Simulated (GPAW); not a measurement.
Si, 4 atoms in the cell. Symmetry: I4/mmm, No. 139, tetragonal system. Conventional cell: a = 6.651 Å, b = 6.651 Å, c = 3.845 Å, α = 90.00°, β = 90.00°, γ = 90.00°. Around Si (site symmetry m2m) lie 4 Si at 2.34 to 2.38 Å. This isn't the form of Si at room conditions, which is diamond.

- Program: GPAW 26.7.0
- Task: single point
- Functional: LDA
- Potentials or basis: the program's PAW data sets (release 1.2.1) made for this functional
- Cutoff: 450 eV
- Basis: pw
- k mesh: 7 × 7 × 7
- Occupations: fermi-dirac, width 0.05 eV
- Spin: no spin polarisation
- Maxiter: 120
- Convergence: default

Potentials or basis: the program's PAW data sets (release 1.2.1) made for this functional, pw.

Command:

```bash
$ OMP_NUM_THREADS=1 python run.py
```

Hardware: 1 thread of Arm Neoverse V2, on a shared host.

Problem. Estimate the wall time of this run.

Solution. Wall time 16 s on 1 thread of Arm Neoverse V2, on a shared host, peak memory 0.17 GiB. Counts: scf iterations 8, plane waves 1867, bands 18, k points 40.
